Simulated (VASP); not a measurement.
Wanted: the native input for a VASP 6.6.1 run.

```yaml
Task: relaxation of cell and atoms
Functional: LDA
Potentials_or_basis: VASP PAW LDA potentials, release 64 (Si, O)
Cutoff: 600 eV
k_mesh: 6 × 6 × 4
Occupations: gaussian, width 0.02 eV
Spin: no spin polarisation
Ladder: gaps
Further_INCAR_settings: ALGO = Fast; EDIFF = 1e-06; IBRION = 2; EDIFFG = -0.005; NSW = 60; ISIF = 3
```

The structure of SiO2 lies in POSCAR:

```
SiO2
1.0
    4.9149661767      0.0000000000      0.0000000000
   -2.4574830884      4.2564855678      0.0000000000
    0.0000000000      0.0000000000      5.4313011400
Si O
3 6
Direct
    0.4689114100      0.0000000000      0.3333333333
    0.0000000000      0.4689114100      0.6666666667
    0.5310885900      0.5310885900      0.0000000000
    0.8558288200      0.5866057100      0.8817756867
    0.7307768900      0.1441711800      0.5484423533
    0.4133942900      0.2692231100      0.2151090200
    0.1441711800      0.7307768900      0.4515576467
    0.5866057100      0.8558288200      0.1182243133
    0.2692231100      0.4133942900      0.7848909800
```

The cell comes from a database or a generator and needn't be the stable form of this composition.

These files were run (other wordings do the same):

INCAR

```
SYSTEM = SiO2
  PREC = Accurate
  ENCUT = 600
  EDIFF = 1E-6
  ISMEAR = 0
  SIGMA = 0.02
  LREAL = .False.
  LASPH = .True.
  NELM = 60
  ALGO = Fast
  ISIF = 3
  LWAVE = .False.
  LCHARG = .False.
  GGA = CA
  IBRION = 2
  NSW = 60
  EDIFFG = -0.005
  KPAR = 4
```

KPOINTS

```
Automatic mesh
0
Gamma
  6 6 4
  0 0 0
```

Potentials or basis: VASP PAW LDA potentials, release 64 (Si, O).

Command:

```bash
$ cat potpaw_LDA.64/Si/POTCAR potpaw_LDA.64/O/POTCAR > POTCAR
$ mpirun -np 4 vasp_std > vasp.out
```

Results of the run:

| Item | Value |
| --- | --- |
| Relaxed volume | 12.18 Å³/atom |
| Relaxed cell | a = 4.860 Å, b = 4.860 Å, c = 5.361 Å, α = 90.00°, β = 90.00°, γ = 120.00° |
| Space group after relaxing (to 0.05 Å) | P3_121 (No. 152) |
| Energy gained by relaxing | 1.6 meV/atom |
| Ionic steps | 33 |
| Pressure after relaxing | 0.0 GPa |
| Largest force after relaxing | 0.003 eV/Å |
| Band gap on the k mesh | 5.83 eV, indirect (least direct gap 6.12 eV) |

It took 3.7 min on 4 MPI ranks on Intel(R) Xeon(R) Platinum 8488C (Sapphire Rapids), with other jobs on the host, peak memory 0.24 GiB a rank.
